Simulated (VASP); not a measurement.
# MoSe2 (P6_3/mmc) in VASP: settings compared, part 2 of 2

VASP 6.6.1. The steps go on from the part before.

**4. Relaxation of cell and atoms, rev-vdW-DF2**

INCAR

```
AGGAC = 0.0 ; ALGO = Normal
EDIFF = 1E-6 ; EDIFFG = -0.01
ENCUT = 600 ; GGA = MK
IBRION = 2 ; ISIF = 3
ISMEAR = 0 ; KPAR = 2
LASPH = T ; LCHARG = F
LREAL = F ; LUSE_VDW = T
LWAVE = F ; NELM = 80
NSW = 90 ; PARAM1 = 0.1234
PARAM2 = 0.711357 ; PREC = Accurate
SIGMA = 0.03 ; ZAB_VDW = -1.8867
```

KPOINTS

```
k-points
0
Gamma
  9 9 2
```

POSCAR

```
MoSe2
1.0
    3.2880000000      0.0000000000      0.0000000000
   -1.6440000000      2.8474915276      0.0000000000
    0.0000000000      0.0000000000     12.9000000000
Mo Se
2 4
Direct
    0.3333333333      0.6666666667      0.2500000000
    0.6666666667      0.3333333333      0.7500000000
    0.3333333333      0.6666666667      0.6250000000
    0.6666666667      0.3333333333      0.1250000000
    0.3333333333      0.6666666667      0.8750000000
    0.6666666667      0.3333333333      0.3750000000
```

On the command line:

```sh
$ cat potpaw_PBE.64/Mo_sv/POTCAR potpaw_PBE.64/Se/POTCAR > POTCAR
$ mpirun -np 2 vasp_std > vasp.out
```

Run time: 18 min. Hardware: 2 MPI ranks of AMD EPYC 9R14 (Zen 4), shared host; peak memory 0.73 GiB.

The run converged. Its results:

| Item | Value |
| --- | --- |
| Free energy | -29.3431 eV |
| Relaxed volume | 20.53 Å³/atom |
| Relaxed cell | a = 3.304 Å, b = 3.304 Å, c = 13.032 Å, α = 90.00°, β = 90.00°, γ = 120.00° |
| Space group after relaxing (to 0.05 Å) | P6_3/mmc (No. 194) |
| Energy gained by relaxing | 28.6 meV/atom |
| Ionic steps | 16 |
| Pressure after relaxing | 0.0 GPa |
| Largest force after relaxing | 0.006 eV/Å |
| Band gap on the k mesh | 0.91 eV, indirect (least direct gap 1.41 eV) |

Forces in eV/Å, atoms in the order of the input:
```
Mo   0.000  0.000  0.000
Mo   0.000  0.000  0.000
Se   0.000  0.000 -0.006
Se   0.000  0.000 -0.006
Se   0.000  0.000  0.006
Se   0.000  0.000  0.006
```

The path:
```csv
step,energy change (eV),largest force (eV/Å),pressure (GPa),volume (Å³)
1,0.0000,1.2472,6.75,120.78
2,0.4134,1.6481,-10.99,136.18
3,-0.1638,0.0518,-0.78,125.79
4,-0.1641,0.0969,-0.49,125.57
5,-0.1641,0.1171,-0.38,125.48
6,-0.1688,0.0645,-0.01,124.66
7,-0.1689,0.0539,0.07,124.49
8,-0.1693,0.0080,-0.20,124.57
9,-0.1694,0.0019,-0.26,124.58
10,-0.1696,0.0025,-0.25,124.51
11,-0.1702,0.0023,-0.25,124.30
12,-0.1712,0.0035,-0.17,123.87
13,-0.1717,0.0054,-0.06,123.00
14,-0.1717,0.0048,-0.09,123.24
15,-0.1717,0.0130,0.07,123.12
16,-0.1718,0.0057,0.00,123.17
```

Final structure:
```yaml
crystal:
  lattice:
    - [3.30359, 0.00000, 0.00000]
    - [-1.65179, 2.86099, 0.00000]
    - [0.00000, 0.00000, 13.03158]
  atoms:
    - { symbol: Mo, position: [0.33333, 0.66667, 0.25000] }
    - { symbol: Mo, position: [0.66667, 0.33333, 0.75000] }
    - { symbol: Se, position: [0.33333, 0.66667, 0.62133] }
    - { symbol: Se, position: [0.66667, 0.33333, 0.12133] }
    - { symbol: Se, position: [0.33333, 0.66667, 0.87867] }
    - { symbol: Se, position: [0.66667, 0.33333, 0.37867] }
```

Levels at points of the mesh, in eV from the valence-band top:
| k point | band 24 | band 25 | band 26 | band 27 | band 28 | band 29 |
| --- | --- | --- | --- | --- | --- | --- |
| (0.00, 0.00, 0.00) | -1.06 | -0.79 | 0.00 | 2.47 | 2.47 | 2.53 |
| (0.00, 0.00, 0.50) | -1.46 | -0.18 | -0.18 | 2.48 | 2.48 | 2.48 |

Caveat: the PAW data sets were made with another functional, which shifts forces and pressure a little; an odd mesh through Γ misses points on the zone boundary, where band edges often lie.

**5. Relaxation of cell and atoms, rev-vdW-DF2**

This run uses another cell than the first one, of 20.53 Å³/atom, 1.020 times its volume.

Changes to INCAR since step 4:

```diff
@@ -1,3 +1,3 @@
 AGGAC = 0.0 ; ALGO = Normal
-EDIFF = 1E-6 ; EDIFFG = -0.01
+EDIFF = 1E-7 ; EDIFFG = -0.005
 ENCUT = 600 ; GGA = MK
```

KPOINTS is that of step 4.

POSCAR

```
MoSe2                                   
1.0
    3.3035873483      0.0000000000     -0.0000000000
   -1.6517936742      2.8609905672      0.0000000000
   -0.0000000000     -0.0000000000     13.0315848791
  Mo              Se            
     2     4
Direct
     0.3333333332999970    0.6666666667000030    0.2500000000000000
     0.6666666667000030    0.3333333332999970    0.7500000000000000
     0.3333333332999970    0.6666666667000030    0.6213321043992563
     0.6666666667000030    0.3333333332999970    0.1213321043992563
     0.3333333332999970    0.6666666667000030    0.8786678956007437
     0.6666666667000030    0.3333333332999970    0.3786678956007438
```

On the command line:

```sh
$ cat potpaw_PBE.64/Mo_sv/POTCAR potpaw_PBE.64/Se/POTCAR > POTCAR
$ mpirun -np 2 vasp_std > vasp.out
```

It took 2.8 min on 2 MPI ranks of AMD EPYC 9R14 (Zen 4), shared host; peak memory 0.73 GiB.

The run converged. Its results:

- Free energy: -29.3437 eV
- Energy gained by relaxing: 0.0 meV/atom
- Ionic steps: 2
- Pressure after relaxing: 0.0 GPa
- Band gap on the k mesh: 0.91 eV, indirect (least direct gap 1.42 eV)

Forces in eV/Å, atoms in the order of the input:
```
Mo   0.000  0.000  0.000
Mo   0.000  0.000  0.000
Se   0.000  0.000  0.003
Se   0.000  0.000  0.003
Se   0.000  0.000 -0.003
Se   0.000  0.000 -0.003
```

Final structure:
```
Mo Se
1.0
     3.30323    0.00000    0.00000
    -1.65161    2.86068    0.00000
     0.00000    0.00000   13.03467
Mo Se
2 4
Direct
  0.33333 0.66667 0.25000
  0.66667 0.33333 0.75000
  0.33333 0.66667 0.62131
  0.66667 0.33333 0.12131
  0.33333 0.66667 0.87869
  0.66667 0.33333 0.37869
```

Levels at points of the mesh, in eV from the valence-band top:
| k point | band 23 | band 24 | band 25 | band 26 | band 27 | band 28 | band 29 | band 30 |
| --- | --- | --- | --- | --- | --- | --- | --- | --- |
| (0.00, 0.00, 0.00) | -1.43 | -1.06 | -0.79 | 0.00 | 2.47 | 2.47 | 2.54 | 2.54 |
| (0.00, 0.00, 0.50) | -1.46 | -1.46 | -0.18 | -0.18 | 2.49 | 2.49 | 2.49 | 2.49 |

Caveat: the PAW data sets were made with another functional, which shifts forces and pressure a little; an odd mesh through Γ misses points on the zone boundary, where band edges often lie.

**6. Relaxation of cell and atoms, LDA**

INCAR

```
SYSTEM = MoSe2
PREC = Accurate ; ENCUT = 600
EDIFF = 1E-6 ; ISMEAR = 0
SIGMA = 0.03 ; LREAL = .FALSE.
LASPH = .TRUE. ; NELM = 80
ALGO = Normal ; ISIF = 3
LWAVE = .FALSE. ; LCHARG = .FALSE.
GGA = CA ; IBRION = 2
NSW = 90 ; EDIFFG = -0.01
KPAR = 2
```

KPOINTS

```
Automatic mesh
0
G
  9 9 2
  0 0 0
```

POSCAR

```
MoSe2
1.0
    3.2880000000      0.0000000000      0.0000000000
   -1.6440000000      2.8474915276      0.0000000000
    0.0000000000      0.0000000000     12.9000000000
Mo Se
2 4
Direct
    0.3333333333      0.6666666667      0.2500000000
    0.6666666667      0.3333333333      0.7500000000
    0.3333333333      0.6666666667      0.6250000000
    0.6666666667      0.3333333333      0.1250000000
    0.3333333333      0.6666666667      0.8750000000
    0.6666666667      0.3333333333      0.3750000000
```

Potentials or basis: VASP PAW LDA potentials, release 64 (Mo_sv, Se).

On the command line:

```sh
$ cat potpaw_LDA.64/Mo_sv/POTCAR potpaw_LDA.64/Se/POTCAR > POTCAR
$ mpirun -np 2 vasp_std > vasp.out
```

Run time: 7.1 min. Hardware: 2 MPI ranks of AMD EPYC 9R14 (Zen 4), shared host; peak memory 0.26 GiB.

The run converged. Its results:

* Free energy: -45.2706 eV
* Relaxed volume: 19.44 Å³/atom
* Relaxed cell: a = 3.252 Å, b = 3.252 Å, c = 12.739 Å, α = 90.00°, β = 90.00°, γ = 120.00°
* Space group after relaxing (to 0.05 Å): P6_3/mmc (No. 194)
* Energy gained by relaxing: 12.2 meV/atom
* Ionic steps: 21
* Pressure after relaxing: 0.0 GPa
* Band gap on the k mesh: 0.83 eV, indirect (least direct gap 1.51 eV)

The path:
| step | energy change (eV) | largest force (eV/Å) | pressure (GPa) | volume (Å³) |
| --- | --- | --- | --- | --- |
| 1 | 0.0000 | 0.6608 | 1.14 | 120.78 |
| 2 | 0.0060 | 0.5839 | -4.63 | 123.26 |
| 3 | -0.0444 | 0.0274 | -1.78 | 121.97 |
| 4 | -0.0592 | 0.0713 | 0.45 | 119.05 |
| 5 | -0.0612 | 0.0595 | -0.14 | 119.79 |
| 6 | -0.0628 | 0.0903 | 0.04 | 119.48 |
| 7 | -0.0652 | 0.1853 | 0.58 | 118.55 |
| 8 | -0.0656 | 0.1785 | 0.55 | 118.52 |
| 9 | -0.0670 | 0.1592 | 0.42 | 118.44 |
| 10 | -0.0691 | 0.1217 | 0.17 | 118.28 |
| 11 | -0.0712 | 0.0470 | -0.33 | 117.96 |
| 12 | -0.0713 | 0.0314 | -0.43 | 117.89 |
| 13 | -0.0720 | 0.0260 | -0.34 | 117.62 |
| 14 | -0.0729 | 0.0160 | -0.19 | 117.15 |
| 15 | -0.0731 | 0.0042 | 0.15 | 116.20 |
| 16 | -0.0733 | 0.0065 | -0.03 | 116.66 |
| 17 | -0.0733 | 0.0049 | -0.01 | 116.61 |
| 18 | -0.0733 | 0.0059 | 0.00 | 116.64 |
| 19 | -0.0734 | 0.0008 | -0.05 | 116.67 |
| 20 | -0.0734 | 0.0083 | -0.08 | 116.71 |
| 21 | -0.0734 | 0.0007 | 0.01 | 116.66 |

Final structure:
```yaml
crystal:
  lattice:
    - [3.25181, 0.00000, 0.00000]
    - [-1.62590, 2.81615, 0.00000]
    - [0.00000, 0.00000, 12.73877]
  atoms:
    - { symbol: Mo, position: [0.33333, 0.66667, 0.25000] }
    - { symbol: Mo, position: [0.66667, 0.33333, 0.75000] }
    - { symbol: Se, position: [0.33333, 0.66667, 0.61965] }
    - { symbol: Se, position: [0.66667, 0.33333, 0.11965] }
    - { symbol: Se, position: [0.33333, 0.66667, 0.88035] }
    - { symbol: Se, position: [0.66667, 0.33333, 0.38035] }
```

Levels at points of the mesh, in eV from the valence-band top:
```tsv
k point	band 22	band 23	band 24	band 25	band 26	band 27	band 28	band 29	band 30	band 31
(0.00, 0.00, 0.00)	-1.53	-1.53	-1.27	-0.73	0.00	2.54	2.54	2.62	2.62	2.72
(0.00, 0.00, 0.50)	-1.55	-1.55	-1.55	-0.18	-0.18	2.56	2.56	2.56	2.56	2.86
```

Caveat: an odd mesh through Γ misses points on the zone boundary, where band edges often lie. Zero-point motion and thermal expansion aren't in these numbers.

**7. The runs side by side**

| level | potentials or basis | gap on the mesh (eV) | pressure (GPa) | relaxed volume (Å³/atom) |
| --- | --- | --- | --- | --- |
| PBE | VASP PAW PBE potentials, release 64 (Mo_sv, Se) | 1.42 | 0.0 | 23.68 |
| rev-vdW-DF2 | VASP PAW PBE potentials, release 64 (Mo_sv, Se) | 0.91 | 0.0 | 20.53 |
| LDA | VASP PAW LDA potentials, release 64 (Mo_sv, Se) | 0.83 | 0.0 | 19.44 |

Alike in all rows: task relaxation of cell and atoms; no spin polarisation; cell relaxed; k mesh 9 × 9 × 2; cutoff (eV) 600; smearing gaussian 0.03 eV.

Caveats: an odd mesh through Γ misses points on the zone boundary, where band edges often lie; this functional lacks dispersion, which binds the layers, so the pressure and a relaxed spacing across them are unreliable (some runs); the PAW data sets were made with another functional, which shifts forces and pressure a little (some runs).

Absolute energies hang on the potentials; compare differences alone.
